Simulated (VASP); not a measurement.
A calculation with VASP 6.6.1 of CuNi (ASE script, structure typed inline):

The input run.py:

```python
from ase import Atoms
from ase.calculators.vasp import Vasp
from ase.dft.bandgap import bandgap

atoms = Atoms(
    ['Cu', 'Ni'],
    cell=[[1.2389857026, 0.7153287289, 4.0715166638], [-1.2389857026, 0.7153287289, 4.0715166638], [0.0, -1.4306574578, 4.0715166638]],
    scaled_positions=[[0.0, 0.0, 0.0], [0.5, 0.5, 0.5]],
    pbc=True,
)
atoms.set_initial_magnetic_moments([0.6, 1.0])
calc = Vasp(
    directory='calc',
    xc='rpbe',
    pp='PBE',
    setups='recommended',
    prec='Accurate',
    encut=520,
    ediff=1e-06,
    ismear=0,
    sigma=0.1,
    lreal=False,
    lasph=True,
    nelm=120,
    algo='Normal',
    isif=2,
    lwave=False,
    lcharg=True,
    ispin=2,
    lorbit=11,
    lmaxmix=4,
    lelf=True,
    lvhar=True,
    kpts=[12, 12, 12],
    gamma=True,
)
atoms.calc = calc

print('energy (eV):', atoms.get_potential_energy())
print('free energy (eV):', atoms.get_potential_energy(force_consistent=True))
print('forces (eV/A):')
print(atoms.get_forces())
print('stress (eV/A^3, Voigt):', atoms.get_stress())
print('Fermi level (eV):', calc.get_fermi_level())
print('moment (muB):', atoms.get_magnetic_moment())
print('site moments (muB):', atoms.get_magnetic_moments())
gap, top, bottom = bandgap(calc)
print('band gap (eV):', gap, 'from (spin, k, band)', top, 'to', bottom)
```

Potentials or basis: VASP PAW PBE potentials, release 64 (Cu, Ni).

Launch:

```bash
$ python run.py
```

The cell comes from a database or a generator and needn't be the stable form of this composition.

Write the same calculation in another form: native input, structure from a POSCAR.

As run:

File INCAR:

```
PREC = Accurate ; ENCUT = 520
EDIFF = 1E-6 ; ISMEAR = 0
SIGMA = 0.1 ; LREAL = False
LASPH = True ; NELM = 150
ALGO = Normal ; ISIF = 2
LWAVE = False ; LCHARG = False
ISPIN = 2 ; MAGMOM = 0.6 1
LORBIT = 11 ; LMAXMIX = 4
GGA = RP ; NBANDS = 22
```

Contents of KPOINTS:

```
regular mesh
0
Gamma
  12 12 12
```

File POSCAR:

```
CuNi
4.3156
    0.287094657197      0.165754177611      0.943441621976
   -0.287094657197      0.165754177611      0.943441621976
    0.000000000000     -0.331508355223      0.943441621976
Cu Ni
1 1
Direct
    0.0000000000      0.0000000000      0.0000000000
    0.5000000000      0.5000000000      0.5000000000
```

Potentials or basis: VASP PAW PBE potentials, release 64 (Cu, Ni).

The run is started by

```sh
$ cat potpaw_PBE.64/Cu/POTCAR potpaw_PBE.64/Ni/POTCAR > POTCAR
$ mpirun -np 1 vasp_std > vasp.out
```

Both were run:

|  | ASE script, structure typed inline | native input, structure from a POSCAR |
| --- | --- | --- |
| Pressure | 14.4 GPa | 14.4 GPa |
| Band gap on the k mesh | none (metal or under the smearing width) | none (metal or under the smearing width) |
| Net moment | 0.00 μB per cell | 0.00 μB per cell |
| Valence electrons inside the program's atomic spheres | Cu 10.09; Ni 9.34 | Cu 10.09; Ni 9.34 |

Keys that steer only the numerical path or the files written may differ.

Caveat: the PAW data sets were made with another functional, which shifts forces and pressure a little.

Of two timed runs behind this (RPBE single point; inputs of 2 atoms), the shorter needed 3.2 min of wall time and the longer 4.8 min, on one MPI rank of Intel Xeon Platinum 8488C (Sapphire Rapids). The hosts were shared with other jobs, which can slow a run.
